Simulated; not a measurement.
# HfC: how the settings move a single-point run

How sensitive is a single-point run of HfC to its settings? A reference run comes first, then one run with altered input.

Computed with an electronic-structure code (reference: DFT, PBE, all-electron LAPW, scalar-relativistic, unless a step's input says otherwise).

## Step 1: The system as given

The structure is cubic, space group Fm-3m (No. 225). Conventional cell: a = 4.650 Å, b = 4.650 Å, c = 4.650 Å, α = 90.00°, β = 90.00°, γ = 90.00°. Hf (site symmetry m-3m) has 6 C at 2.33 Å in its first shell of neighbours. C (site symmetry m-3m) has 6 Hf at 2.33 Å in its first shell of neighbours.

Coordinates:

```
CELL_PARAMETERS angstrom
0.00000 2.32500 2.32500
2.32500 0.00000 2.32500
2.32500 2.32500 0.00000
ATOMIC_POSITIONS crystal
Hf 0.50000 0.50000 0.50000
C 0.00000 0.00000 0.00000
```

## Step 2: Reference

input.yaml reads:

```yaml
crystal:
  lattice:
    - [0.0, 2.325, 2.325]
    - [2.325, 0.0, 2.325]
    - [2.325, 2.325, 0.0]
  atoms:
    - { symbol: Hf, position: [0.5, 0.5, 0.5] }
    - { symbol: C, position: [0.0, 0.0, 0.0] }
kpoints:
  mp_grid: { grid: [15, 15, 15] }
scf:
  occupations: { method: fermi_dirac, width: 0.01 }
hamiltonian:
  xc: pbe
  pseudopotentials: { kind: all_electron, lapw: { basis_error: 0.001 } }
output:
  forces: true
  stress: true
  eigenvalues: true
```

Command:

```console
> dft run input.yaml --threads 1 --pin off --max-ram 2048MiB --backend cpu --events-out ev --progress --plain --runs-dir out
```

## Step 3: Changed: occupations.width 0.05, scf.algorithm density_mixing

Changes to input.yaml since step 2:

```diff
@@ -11,3 +11,4 @@
 scf:
-  occupations: { method: fermi_dirac, width: 0.01 }
+  occupations: { method: fermi_dirac, width: 0.05 }
+  algorithm: density_mixing
 hamiltonian:
```

Before running it: what results should come out? Wanted: for each run, ending; energy change; pressure; gap; force.

As calculated:

```tsv
run	ending	energy change	pressure (GPa)	gap (eV)	force (eV/Å)	cycles	time
reference	converged	0	0.2	0.00	0.00	8	23 s
1: occupations.width 0.05, scf.algorithm density_mixing	converged	-0.2 meV/atom (σ→0)	0.3	0.00	0.00	10	29 s
```

Residual by cycle in the longest SCF loop of each run; runs are numbered as in the table. The quantity is the density residual dr2, in eV.

```tsv
cycle	reference	run 1
1	5.93	5.93
2	2.08	0.272
3	0.023	0.294
4	0.00562	0.104
5	1.6e-4	0.00487
6	2.3e-5	6.1e-4
7	8.6e-8	7.8e-5
8	1.6e-9	8.5e-6
9	-	7.4e-7
10	-	4.3e-8
```

**Reading.** Changing the smearing and solver leaves the energy as it was (-0.2 meV/atom). Cost: 10 SCF cycles against 8.

**Sources of the measured values.**

Hafnium carbide has the rock-salt structure ($Fm\bar{3}m$), with carbon in the octahedral holes of a face-centred cubic hafnium lattice and strong Hf–C bonds of mixed covalent, ionic and metallic character. The phase tolerates many carbon vacancies and its properties shift with carbon content, so the compiled values below are not fine tests of a calculation on stoichiometric HfC.

Reference works give the cubic cell edge as $4.638$ Å [7] and $4.64$ Å [9]; a third prints $4.641$ under the unit kX [8], though the number fits ångströms. At room temperature, zero-point motion and thermal expansion together enlarge the cell by roughly 0.1–0.2% over a static lattice, which is more than these values differ among themselves. The compiled X-ray density is $12.67$ g/cm³ [12], and a handbook gives $12.7$ g/cm³ [11]. An older handbook figure of $12.2$ g/cm³ [10] is too low for the ideal crystal with this cell.

The stiffness of the Hf–C network shows in the elastic modulus, measured by nanoindentation on a hot-pressed polycrystal at room temperature as $428 \pm 32$ GPa [1]. Compiled moduli are $433$ GPa [3] and $464$ GPa [2], the latter for hard-coating material, with a Poisson ratio of $0.18$ [2]. The first lies within the measured uncertainty and the second just above it.

Compiled mean linear expansion coefficients are $6.59 \times 10^{-6}$ K⁻¹ over 0–1200 °C [13] and $6.6 \times 10^{-6}$ K⁻¹ over 20–1500 °C [14]. An older value of $5.60 \times 10^{-6}$ K⁻¹ over 20–1000 °C [9] is low beside later measurements.

For the enthalpy of formation from the elements, compilations give $-230.1$ kJ/mol [4], $-251.04$ kJ/mol at 298 K [6] and $-60.1$ kcal/mol at 298.15 K [5]. The last two nearly coincide once converted, but both may be too negative.

In X-ray photoemission from an oxygen-deficient hafnium oxide film annealed in vacuum, a C 1s component at $282$ eV is attributed to Hf–C bonds, supported by new Hf 4f doublets [15]. It belongs to a carbide surface layer, not to bulk HfC.

Sources

[1] "High-entropy high-hardness metal carbides discovered by entropy descriptors" (2018, arXiv:1811.07730)
[2] a printed reference work, on hard coating materials and their mechanical thermal properties
[3] a printed reference work, on properties of hard compounds for cemented carbide tools
[4] a printed reference work, on thermochemical data of elements and inorganic compounds
[5] a printed reference work, on standard thermochemical properties of inorganic compounds
[6] a printed reference work, on heats of formation of ceramic compounds
[7] a printed reference work, on crystal data of ultrahigh-temperature ceramics and nitrides
[8] a printed reference work, on carbide, nitride and boride phases in superalloys
[9] a printed reference work, on properties of boride, silicide and carbide ceramics
[10] a printed reference work, on composition and properties of non-oxide ceramics
[11] a printed reference work, on thermal and electrical properties of inorganic compounds
[12] a printed reference work, on densities of metal borides and carbides
[13] a printed reference work, on physical properties of refractory transition metal compounds
[14] a printed reference work, on ultra-high temperature boride and carbide ceramics properties
[15] "Hafnium carbide formation in oxygen deficient hafnium oxide thin films" (2016, arXiv:1606.08227)

Run times: of two timed runs behind this (inputs of 2 atoms), the shorter took 23 s of wall time and the longer 29 s, on one thread of Arm Neoverse V2. The hosts were shared, and the program was a development build.
